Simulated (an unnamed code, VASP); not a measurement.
AgO: VASP beside the unnamed code

```xyz
2
Lattice="0.0000 -2.4080 -2.4080 2.4080 0.0000 -2.4080 2.4080 -2.4080 0.0000" Properties=species:S:1:pos:R:3 pbc="T T T"
Ag    0.0000    0.0000    0.0000
O     3.6120   -3.6120   -3.6120
```

Alike in both runs: task relaxation of cell and atoms; functional PBEsol; k mesh 8 × 8 × 8; occupations gaussian, width 0.1 eV; no spin polarisation.

|  | VASP | unnamed code |
| --- | --- | --- |
| version | VASP 6.6.1 | unnamed code |
| potentials or method | VASP PAW PBE potentials, release 64 (Ag, O) | scalar-relativistic, plane waves, PAW |
| plane-wave cutoff (eV) | 600 | 420 |
| valence electrons in the cell | 17 | 25 |

```csv
,VASP,unnamed code,unnamed code less VASP
"gap on the k mesh at the Fermi level, each at its own relaxed structure (eV)",none,none,-
relaxed volume (Å³/atom),15.12,15.14,+0.021
relaxed cell length with the largest relative difference (Å),3.497,3.499,+0.0017
energy change over the relaxation (meV/atom),-35,-37,-1.9
```

A gap of «none» marks a metal or a gap that the smearing closes. The two sets of potentials don't hold the same shells in valence.

Caveats: the PAW data sets were made with another functional, which shifts forces and pressure a little (VASP); an odd number of electrons without spin polarisation forces a metal; a magnetic or distorted state may lie lower. Zero-point motion and thermal expansion aren't in these numbers.

Time and hardware:

|  | VASP | unnamed code |
| --- | --- | --- |
| wall time | not given | 3.8 s |
| run on | 1 core | 2 threads |
| processor | Intel Xeon 6975P-C (Granite Rapids) | Intel Xeon 6975P-C (Granite Rapids) |
| launch command | `mpirun -np 1 vasp_std > vasp.out` | `dft run input.yaml --threads 2 --pin off --max-ram 5120MiB --backend cpu --events-out ev --progress --plain --runs-dir out` |

Each run was timed once on a shared host, so it is rough. The unnamed code's time covers its whole relaxation, of 6 steps. The unnamed code was a development build.
